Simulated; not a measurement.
Crystal: ThH2.

```xyz
3
Lattice="-2.0500 2.0500 2.5150 2.0500 -2.0500 2.5150 2.0500 2.0500 -2.5150" Properties=species:S:1:pos:R:3 pbc="T T T"
Th    0.0000    0.0000    0.0000
H     2.0500    0.0000    1.2575
H     0.0000    2.0500    1.2575
```

Base run:

```yaml
Program: an electronic-structure code
Functional: r2SCAN
Potentials_or_basis: built-in PAW
Cutoff: 500 eV
Density_cutoff: 2000 eV
k_mesh: 9 × 9 × 9
Occupations: fermi-dirac, width 0.05 eV
Spin: no spin polarisation
```

Its results: band gap on the k mesh none (metal or under the smearing width); pressure -3.3 GPa.

**Question.** After a change of settings the same cell gave: band gap on the k mesh none (metal or under the smearing width); pressure 0.5 GPa. Which change was it?
A. spin from no spin polarisation to spin-orbit coupling, no magnetisation; potential files from those of the base run to others of the same set
B. functional from r2SCAN to PBEsol; cutoff from 500 eV to 420 eV; density cutoff from 2000 eV to 1680 eV
C. functional from r2SCAN to BLYP; cutoff from 500 eV to 420 eV; density cutoff from 2000 eV to 1680 eV
D. functional from r2SCAN to LDA; cutoff from 500 eV to 420 eV; density cutoff from 2000 eV to 1680 eV

**Answer.** C.

Caveats: spin-orbit coupling is left out, which moves the levels of the heavy elements; the PAW data sets come from PBE, with cores solved anew for the run's functional, which leaves a small shift of forces and pressure; the magnetic or orbital state may not be the lowest (some runs); the potentials were made for another functional, which shifts forces and pressure (some runs).

Not every run made on this cell is shown here.

Run times: 6 timed runs behind this (inputs of 3 atoms) needed 1 to 22 s of wall time each (median 2.8 s), on 2 threads of Arm Neoverse V1 or Intel Xeon Platinum 8375C (Ice Lake). For example: PBEsol single point, 1 s; LDA band structure, 2.4 s; PBEsol band structure, 2.5 s; BLYP band structure, 3.2 s; r2SCAN band structure, 6 s. The times give a sense of scale, and aren't a controlled comparison. The hosts were shared, so the times are rough. The program was a development build.
